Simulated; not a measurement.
## LiScW2O8: field gradients at two levels of theory

Cell: a Materials Project structure (computed, not necessarily an observed phase), taken as it stands.

```cif
data_LiScW2O8
_symmetry_space_group_name_H-M 'C2/c'
_symmetry_Int_Tables_number 15
_cell_length_a 9.6661
_cell_length_b 11.6083
_cell_length_c 5.0747
_cell_angle_alpha 90.000
_cell_angle_beta 91.302
_cell_angle_gamma 90.000
loop_
_atom_site_label
_atom_site_type_symbol
_atom_site_symmetry_multiplicity
_atom_site_Wyckoff_symbol
_atom_site_fract_x
_atom_site_fract_y
_atom_site_fract_z
Li Li 4 e 0.5000 0.8329 0.2500
Sc Sc 4 e 0.5000 0.3318 0.2500
W W 8 f 0.2532 0.0862 0.2473
O9 O 8 f 0.3784 0.3172 0.9033
O13 O 8 f 0.8593 0.9432 0.4351
O17 O 8 f 0.3770 0.1899 0.3868
O21 O 8 f 0.6472 0.9487 0.0646
```

One atom of each set is listed; the run and its k-mesh use a cell of 24 atoms with edges of 7.55, 7.55, 5.07 Å.

First run. Method: Kohn–Sham DFT, PBE, plane waves and PAW, scalar-relativistic, 420 eV cutoff, Γ-centred 3×3×5 k-points, Fermi–Dirac smearing 0.02 eV.

| site | V_zz (10²¹ V/m²) | η |
| --- | --- | --- |
| Li | -0.030 | 0.30 |
| Sc | 1.72 | 0.35 |
| W | 12.95 | 0.52 |
| O9 | -1.63 | 0.82 |
| O13 | -3.58 | 0.51 |
| O17 | -1.34 | 0.81 |
| O21 | -2.58 | 0.58 |

Second run. The same atoms and settings, except that the functional is r2SCAN and the cutoff is 500 eV.

Q: Given the first result, estimate the second.

A: 

| site | V_zz | η | change of V_zz |
| --- | --- | --- | --- |
| Li | -0.031 | 0.34 | 0.00 |
| Sc | 1.73 | 0.35 | +0.01 |
| W | 13.20 | 0.49 | +0.25 |
| O9 | -1.75 | 0.92 | -0.12 |
| O13 | -3.70 | 0.59 | -0.12 |
| O17 | -1.43 | 0.77 | -0.09 |
| O21 | -2.76 | 0.63 | -0.18 |

The largest change of V_zz is on W, from 12.95 to 13.20. In per cent, |V_zz| changes by 0 on Sc, +2 on W, +3 to +7 on O (all sites that start above 0.5).

Without spin–orbit coupling the gradients at and beside W can be off by some per cent, at some sites by more.
For the first run: At this cell the PBE pressure is -6 GPa, so with PBE the cell would shrink if it were relaxed. The entry's cell may itself be off. The largest force is 1.2 eV/Å, so the atoms aren't at the calculated equilibrium and relaxing them would move these values.
For the second run: At this cell the r2SCAN pressure is -11 GPa, so with r2SCAN the cell would shrink if it were relaxed. The entry's cell may itself be off. The largest force is 1.6 eV/Å, so the atoms aren't at the calculated equilibrium and relaxing them would move these values.

Run times: of two timed runs behind this (inputs of 24 atoms), the shorter took 61 s of wall time and the longer 2.2 min, on one thread of Arm Neoverse V1. Launch command: `dft run input.yaml --threads 1 --pin off --max-ram 2560MiB --backend cpu --events-out ev --progress --plain --runs-dir out`. The hosts were shared, and the program was a development build.
